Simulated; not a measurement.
Relaxing dysprosium (hcp)

The calculation used DFT, revPBE, plane waves (420 eV) with PAW, scalar-relativistic. The PAW files were generated under PBE, with cores re-solved for the functional.

k-point mesh 10×10×6, Fermi-Dirac smearing 0.05 eV, starting moments 5.00 ×2 μB. Cell and atoms relax.

Starting structure:

```
CELL_PARAMETERS angstrom
3.59030 0.00000 0.00000
-1.79515 3.10929 0.00000
0.00000 0.00000 5.64750
ATOMIC_POSITIONS crystal
Dy 0.33333 0.66667 0.25000
Dy 0.66667 0.33333 0.75000
```

Q: The pressure at the start is 3.2 GPa. By how much does the volume change?

A: From 31.52 to 35.64 Å³ per atom, 13.1 %. The final cell has a = 3.708 Å, c = 5.987 Å (c/a = 1.615).

Q: How much energy does the relaxation gain?

A: 39.6 meV per atom.

Q: Which magnetic state does it end in?

A: ferromagnetic, net 4.95 μB per atom; moments 4.81 ×2 μB.

With an open f shell the SCF can settle in more than one state.

Cost: the revPBE relaxation behind this (2 atoms in its input) took 52 s (wall time) on 4 threads (processor not recorded). The program was a development build.
